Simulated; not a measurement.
# PRu: structure and electronic properties, part 4 of 4

This session takes PRu and sets out to relax cell and atoms, compute bands, density of states and charges and compare with the cell as listed.

DFT PBE, scalar-relativistic, plane waves, PAW. Earlier steps stand in the parts before.

## Step 7: Changing settings: symmetry.detect false

The input, input.yaml:

```yaml
crystal:
  lattice:
    - [5.5516331793, 0.0, 0.0]
    - [0.0, 3.1570157921, 0.0]
    - [0.0, 0.0, 6.2024512133]
  atoms:
    - { symbol: P, position: [0.6907883121, 0.25, 0.0641386017] }
    - { symbol: P, position: [0.3092116879, 0.75, 0.9358613983] }
    - { symbol: P, position: [0.1907883121, 0.25, 0.4358613983] }
    - { symbol: P, position: [0.8092116879, 0.75, 0.5641386017] }
    - { symbol: Ru, position: [0.491111514, 0.25, 0.7063186982] }
    - { symbol: Ru, position: [0.508888486, 0.75, 0.2936813018] }
    - { symbol: Ru, position: [0.991111514, 0.25, 0.7936813018] }
    - { symbol: Ru, position: [0.008888486, 0.75, 0.2063186982] }
  symmetry: { detect: false }
basis:
  ecutwfc: 420
kpoints:
  mp_grid: { grid: [6, 12, 6] }
hamiltonian:
  xc: pbe
scf:
  occupations: { method: gaussian, width: 0.1 }
output:
  forces: true
  eigenvalues: true
  stress: true
```

On the command line:

```bash
$ dft run input.yaml --threads 2 --pin off --max-ram 5120MiB --backend cpu --events-out ev --progress --plain --runs-dir out
```

The log of the run, cut to the lines that bear on the results:

```text
Warning: RAYON_NUM_THREADS=2 ignored (pool sized by the plan → 2); use --threads N
[...]
Pseudopotentials: kind: paw
Pseudopotential: P, paw, valence charge 5, recommended cutoff 420 eV (normal), P.paw
Pseudopotential: Ru, paw, valence charge 16, recommended cutoff 420 eV (normal), Ru.paw
Functional definition: PBE
[...]
Crystal: 8 atoms, lattice volume = 108.708 Å³
[...]
  atom   5  Ru    -0.00014488    -0.00000011     0.00021912
  atom   6  Ru     0.00015345    -0.00000001    -0.00024371
  atom   7  Ru    -0.00015086    -0.00000013    -0.00022030
  atom   8  Ru     0.00015598     0.00000004     0.00023346
[...]
--- Stress (GPa, compression-positive) ---
        0.000297      -0.000000      -0.000075
        0.000000      -0.009223       0.000000
       -0.000073       0.000000      -0.000464
  P = ⅓ Tr σ = -0.0031 GPa (-0.031 kbar)
--- Band table (eV; the first three rows and the last of 220) ---
[...]
```

Run time: 37 s. Hardware: 2 threads of Intel Xeon at 2.80GHz (Skylake/Cascade Lake), shared host; peak memory 1 GiB.

```csv
run,ending,energy change,pressure (GPa),gap (eV),force (eV/Å),cycles,time
step 6,converged,0,0.0,0.00,0.00,6,90 s
variant,converged,0.0 meV/atom,0.0,0.00,0.00,6,37 s
```

Energy and cycle count are those of the reference, so the change (use of symmetry) left the result and the number of cycles as they were.

## Step 8: Back to the database's cell

The input, input.yaml:

```yaml
crystal:
  lattice:
    - [5.5333869869, 0.0, 0.0]
    - [0.0, 3.18493435, 0.0]
    - [0.0, 0.0, 6.1312627877]
  atoms:
    - { symbol: P, position: [0.68971157, 0.25, 0.06585528] }
    - { symbol: P, position: [0.31028843, 0.75, 0.93414472] }
    - { symbol: P, position: [0.18971157, 0.25, 0.43414472] }
    - { symbol: P, position: [0.81028843, 0.75, 0.56585528] }
    - { symbol: Ru, position: [0.48605919, 0.25, 0.70712388] }
    - { symbol: Ru, position: [0.51394081, 0.75, 0.29287612] }
    - { symbol: Ru, position: [0.98605919, 0.25, 0.79287612] }
    - { symbol: Ru, position: [0.01394081, 0.75, 0.20712388] }
basis:
  ecutwfc: 420
kpoints:
  mp_grid: { grid: [6, 12, 6] }
hamiltonian:
  xc: pbe
scf:
  occupations: { method: gaussian, width: 0.1 }
output:
  forces: true
  stress: true
  eigenvalues: true
  populations: true
```

On the command line:

```bash
$ dft run input.yaml --threads 2 --pin off --max-ram 5120MiB --backend cpu --events-out ev --progress --plain --runs-dir out
```

The log of the run, cut to the lines that bear on the results:

```text
Warning: RAYON_NUM_THREADS=2 ignored (pool sized by the plan → 2); use --threads N
[...]
Pseudopotentials: kind: paw
Pseudopotential: P, paw, valence charge 5, recommended cutoff 420 eV (normal), P.paw
Pseudopotential: Ru, paw, valence charge 16, recommended cutoff 420 eV (normal), Ru.paw
Functional definition: PBE
[...]
Crystal: 8 atoms, lattice volume = 108.054 Å³
[...]
        2.879066       0.000000       0.000000
        0.000000       1.234676       0.000000
        0.000000       0.000000       4.557762
  P = ⅓ Tr σ = 2.8905 GPa (28.905 kbar)
--- Band table (eV; the first three rows and the last of 112) ---
[...]
--- Löwdin populations: 8 sites ---
  site symbol       q [e]
     0      P      4.8246
     1      P      4.8246
     2      P      4.8246
     3      P      4.8246
     4     Ru     15.9748
     5     Ru     15.9748
     6     Ru     15.9748
     7     Ru     15.9748
  spilling = 0.009552 (of n_electrons = 84.000000)
```

It took 15 s on 2 threads of Intel Xeon at 2.80GHz (Skylake/Cascade Lake), shared host; peak memory 0.72 GiB.

By site:

```csv
atom,Löwdin electrons
P1,4.82
P2,4.82
P3,4.82
P4,4.82
Ru5,15.97
Ru6,15.97
Ru7,15.97
Ru8,15.97
```

The Löwdin counts miss 0.80 of the 84 electrons, which the atomic orbitals do not span, so they are no charges.

## Step 9: Changed: mp_grid.grid [9, 18, 9], occupations.method cold, occupations.width 0.05

input.yaml, as its differences from that of step 8:

```diff
@@ -17,3 +17,3 @@
 kpoints:
-  mp_grid: { grid: [6, 12, 6] }
+  mp_grid: { grid: [9, 18, 9] }
 hamiltonian:
@@ -21,7 +21,6 @@
 scf:
-  occupations: { method: gaussian, width: 0.1 }
+  occupations: { method: cold, width: 0.05 }
 output:
   forces: true
+  eigenvalues: true
   stress: true
-  eigenvalues: true
-  populations: true
```

On the command line:

```bash
$ dft run input.yaml --threads 2 --pin off --max-ram 5120MiB --backend cpu --events-out ev --progress --plain --runs-dir out
```

The log of the run, cut to the lines that bear on the results:

```text
Warning: RAYON_NUM_THREADS=2 ignored (pool sized by the plan → 2); use --threads N
[...]
Pseudopotentials: kind: paw
Pseudopotential: P, paw, valence charge 5, recommended cutoff 420 eV (normal), P.paw
Pseudopotential: Ru, paw, valence charge 16, recommended cutoff 420 eV (normal), Ru.paw
Functional definition: PBE
[...]
Crystal: 8 atoms, lattice volume = 108.054 Å³
[...]
  atom   5  Ru     0.14291791     0.00000000    -0.12835319
  atom   6  Ru    -0.14291791     0.00000000     0.12835319
  atom   7  Ru     0.14291791     0.00000000     0.12835319
  atom   8  Ru    -0.14291791     0.00000000    -0.12835319
[...]
--- Stress (GPa, compression-positive) ---
        2.781981       0.000000       0.000000
        0.000000       1.176183       0.000000
        0.000000       0.000000       4.599313
  P = ⅓ Tr σ = 2.8525 GPa (28.525 kbar)
--- Band table (eV; the first three rows and the last of 250) ---
[...]
```

Run time: 25 s. Hardware: 2 threads of Intel Xeon at 2.80GHz (Skylake/Cascade Lake), shared host; peak memory 1.1 GiB.

```csv
run,ending,energy change,pressure (GPa),gap (eV),force (eV/Å),cycles,time
step 8,converged,0,2.9,0.00,0.20,6,15 s
variant,converged,0.0 meV/atom (σ→0),2.9,0.00,0.19,6,25 s
```

Changing the k-point mesh and smearing leaves the energy as it was (0.0 meV/atom). Cost: 25 s against 15 s.

## Step 10: Atoms relaxed in the listed cell

input.yaml, as its differences from that of step 8:

```diff
@@ -26,2 +26,5 @@
   eigenvalues: true
-  populations: true
+relax:
+  adjacent_minimum: "off"
+  f_tol: 0.01
+  max_steps: 40
```

On the command line:

```bash
$ dft run input.yaml --threads 2 --pin off --max-ram 5120MiB --backend cpu --events-out ev --progress --plain --runs-dir out
```

The log of the run, cut to the lines that bear on the results:

```text
[...]
relax step   7: F+E_penalty+E_count = -26542.05435628 eV  Δ(F+E_penalty+E_count) = -3.743e-5 eV  max|allowed force component| = 8.645e-5 eV/Å  Δτ_max = 0.0011 Å  (6 SCF iters, accepted)
SCF converged after 6 iterations
Free energy (F): -26542.054356 eV
[...]
E sigma→0 (E₀):  -26542.040372 eV
Entropy (-TS):   -0.027969 eV (-3.496 meV/atom)
Fermi energy:    17.986961 eV
[...]
    - { symbol: P, position: [0.18960161579101636, 0.25, 0.4349192519054599] }
    - { symbol: P, position: [0.8103983842089838, 0.7500000000000001, 0.5650807480945401] }
    - { symbol: Ru, position: [0.4949608321931022, 0.25, 0.7058918481820387] }
    - { symbol: Ru, position: [0.5050391678068978, 0.7500000000000001, 0.2941081518179613] }
    - { symbol: Ru, position: [0.9949608321931026, 0.25, 0.7941081518179613] }
    - { symbol: Ru, position: [0.005039167806897673, 0.7500000000000001, 0.20589184818203873] }
```

Run time: 81 s. Hardware: 2 threads of Intel Xeon at 2.80GHz (Skylake/Cascade Lake), shared host; peak memory 0.74 GiB.

## Step 11: Results

What follows sums up all 4 parts. Changes of volume or cell count from the first structure of part 1.

```
                                                                                                  quantity                                                                      value
                                                                                              relaxed cell  a = 5.552 Å, b = 3.157 Å, c = 6.202 Å, α = 90.00°, β = 90.00°, γ = 90.00°
                                                                                      space group (0.01 Å)                                                              Pnma (No. 62)
                                                                                                    volume                                                              13.59 Å³/atom
                                   formation energy (elements from runs with the same settings, not shown)                                                              -0.57 eV/atom
                                                                                                       gap                                                               none (metal)
                                                                                 states at the Fermi level                                                       5.66 per eV per cell
                                                                                             Bader charges                                                        P -0.14, Ru +0.14 e
                                                                                               listed cell             3.7 meV/atom above the relaxed cell, 2.9 GPa, gap none (metal)
                                                                                listed cell, atoms relaxed             1.8 meV/atom above the relaxed cell, 1.6 GPa, gap none (metal)
                                                    step 4, run with an altered structure (against step 3)                                               result refused, 9 SCF cycles
                                                   step 7, run with symmetry.detect false (against step 6)                                                               0.0 meV/atom
step 9, run with mp_grid.grid [9, 18, 9], occupations.method cold, occupations.width 0.05 (against step 8)                                                               0.0 meV/atom
```

In words: Relaxation raised the volume by 0.6 %. The shape changed too: the edges of the input's cell moved by +0.3, -0.9, +1.2 %. Bands cross the Fermi level: a metal at this level of theory. Of the projected weight within 0.25 eV of the Fermi level, the largest part is Ru 4d (82 %). Bader charges reach 0.1 e, so charge transfer in this metal is small. Held at the listed cell, the crystal is under 1.6 GPa and lies 1.8 meV/atom higher.
